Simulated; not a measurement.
CdSe with La replacing Cd — gradients around a point defect

Defect: La replacing Cd, cell charge +1, 32 atoms; a supercell of CdSe (wurtzite type, P6_3mc) built from a COD entry, with the ions relaxed around the defect (PBE).

Space group P3m1 (No. 156); a = 8.6000, c = 14.0400 Å, γ = 120.00°.

```csv
site,Wyckoff,site symmetry,x,y,z
La,1a,3m.,0.0000,0.0000,0.9988
Cd2,1a,3m.,0.0000,0.0000,0.5064
Cd3,3d,.m.,0.9987,0.4993,0.0066
Cd4,3d,.m.,0.9965,0.4983,0.5004
Cd9,3d,.m.,0.1694,0.8306,0.2590
Cd10,3d,.m.,0.1706,0.8294,0.7417
Cd15,1c,3m.,0.6667,0.3333,0.2513
Cd16,1c,3m.,0.6667,0.3333,0.7568
Se17,1a,3m.,0.0000,0.0000,0.2017
Se18,1a,3m.,0.0000,0.0000,0.6956
Se19,3d,.m.,0.0017,0.5009,0.1918
Se20,3d,.m.,0.9929,0.4965,0.6875
Se25,3d,.m.,0.1662,0.8338,0.4446
Se26,3d,.m.,0.1787,0.8213,0.9313
Se31,1c,3m.,0.6667,0.3333,0.4371
Se32,1c,3m.,0.6667,0.3333,0.9436
```

One atom of each set is listed.

Method: Kohn–Sham DFT, PBE, plane waves and PAW, scalar-relativistic, 420 eV cutoff, Γ-centred 3×3×2 k-points, Fermi–Dirac smearing 0.01 eV, cell charge +1.

V_zz is the principal component of the electric field gradient with the largest magnitude, η = (V_xx − V_yy)/V_zz and C_Q = eQV_zz/h.

Moments used: Q(139La) = 206.0 mb. A dash for C_Q marks nuclei without such a moment.

The last gradient column comes from a run on the pure host: its own cell of 4 atoms at the same lattice, PBE, 9×9×5 k-points, ions relaxed with PBE. Small differences can come from the two k-meshes.

Question: What gradients do the nuclei at and around the defect feel?

Answer: The run is not spin-polarised.

| site | atoms alike | distance (Å) | V_zz (10²¹ V/m²) | η | C_Q (MHz) | V_zz (η) in the pure host |
| --- | --- | --- | --- | --- | --- | --- |
| La | 1 | 0.00 | -0.24 | 0.00 | -1.20 | Cd 0.079 (0.00) |
| Se26 | 3 | 2.83 | -15.74 | 0.08 | – | 0.29 (0.00) |
| Se17 | 1 | 2.85 | -13.51 | 0.00 | – | 0.29 (0.00) |
| Se18 | 1 | 4.26 | -0.94 | 0.00 | – | 0.29 (0.00) |
| Cd3 | 3 | 4.30 | 3.34 | 0.62 | – | 0.079 (0.00) |
| Cd10 | 3 | 4.41 | 4.96 | 0.53 | – | 0.079 (0.00) |
| Se31 | 1 | 7.91 | 0.50 | 0.00 | – | 0.29 (0.00) |
| Cd4 | 3 | 8.21 | 1.05 | 0.52 | – | 0.079 (0.00) |

The nearest sites are listed, then the nearest (where missing) and the farthest of each element: 8 of 16 sites, with |V_zz| up to 2.65 on the others.

Against the pure host, among the host's own atoms, the gradient tensor moves most on Se26 at 2.83 Å, by 15.64 along its most changed direction (V_zz from 0.29 to -15.74, now along another axis); on Cd4, the farthest listed (8.21 Å), it moves by 0.98. On Se26 and Cd3 the largest value lies along another axis than in the host, so the two V_zz can't be compared directly. On Se17 and Se18 the defect's part outweighs the host's, and V_zz turns sign along the same axis.

The impurity has 4 Se at 2.83–2.85 Å.

The defect repeats with the cell of 32 atoms, so it feels its images. Cd3, Se31 and Cd4 lie about as near to a second image as to the first, so V_zz and η there (zeros too) aren't those beside a lone defect. The relaxation keeps the site symmetry 3m of the start, so the impurity can move only along its axis; a start off the site could end lower. A uniform background compensates the cell's charge. Without spin–orbit coupling (the program notes it for Cd and La) the gradients can shift by some per cent, and by up to a factor of two as the program warns. With a gap of 0.8 eV on this mesh, small gradients can still move by 0.1 × 10²¹ V/m² or more as the k-mesh gets denser.

Timing: of two timed runs behind this (inputs of 4 to 32 atoms), the shorter took 80 s of wall time and the longer 4.4 min, on 1 to 4 threads of AMD EPYC 7B13 (Zen 3) or Arm Neoverse N1. Launch command of the longer: `dft run input.yaml --threads 4 --pin off --max-ram 8192MiB --backend cpu --events-out ev --progress --plain --runs-dir out`. The machines were shared, so the times are rough. The program was a development build.
